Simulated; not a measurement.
**LiGaO2: two-dimensional strain map**

These are results of an electronic-structure code, DFT LDA, scalar-relativistic, plane waves, PAW, not measurements. Settings: plane waves to 420 eV, k-mesh 9×9×9 (Γ-centred), Gaussian smearing 0.05 eV. No spin polarisation. Energies are free energies at this smearing, counted from the undisturbed cell; pressure is positive in compression.

Zero of the scan (as given, not relaxed at this level; it stands at -6.3 GPa, and it needn't be the usual structure):

```yaml
crystal:
  lattice:
    - [1.45565, 0.84042, 4.82200]
    - [-1.45565, 0.84042, 4.82200]
    - [0.00000, -1.68084, 4.82200]
  atoms:
    - { symbol: Li, position: [0.00000, 0.00000, 0.00000] }
    - { symbol: Ga, position: [0.50000, 0.50000, 0.50000] }
    - { symbol: O, position: [0.24170, 0.24170, 0.24170] }
    - { symbol: O, position: [0.75830, 0.75830, 0.75830] }
```

The cell is strained by p along both x and y and by q along z, fractional coordinates fixed. Points are written (p, q).

Energy above the undisturbed cell in meV/atom (a dash: not computed):

```
 p \ q  -0.080  -0.040  0.000  0.040  0.080
-0.080   276.5   193.1  149.4  141.2  164.6
-0.040    86.8       –   18.4      –   69.4
 0.000    25.2    -1.3    0.0   26.3   75.2
 0.040    57.7       –   64.3      –  155.1
 0.080   157.8       –  187.9      –  288.4
```

Pressure in GPa:

```
 p \ q  -0.080  -0.040  0.000  0.040  0.080
-0.080    66.3    50.5   37.2   26.2   17.0
-0.040    31.6       –   11.2      –   -2.6
 0.000     7.8     0.0   -6.3  -11.4  -15.5
 0.040    -8.2       –  -17.7      –  -23.6
 0.080   -18.7       –  -24.9      –  -28.4
```

Gap on the k-mesh in eV:

| p \ q | -0.080 | -0.040 | 0.000 | 0.040 | 0.080 |
| --- | --- | --- | --- | --- | --- |
| -0.080 | 6.84 | 6.24 | 5.62 | 4.98 | 4.32 |
| -0.040 | 5.63 | – | 4.84 | – | 3.84 |
| 0.000 | 4.43 | 4.24 | 4.04 | 3.68 | 3.29 |
| 0.040 | 3.32 | – | 3.12 | – | 2.74 |
| 0.080 | 2.31 | – | 2.27 | – | 2.16 |

Run times: 19 of the runs behind this (LDA single point; inputs of 4 atoms) needed 2.6 to 3.7 s of wall time each (median 3 s), on one thread (processor not recorded). The program was a development build.
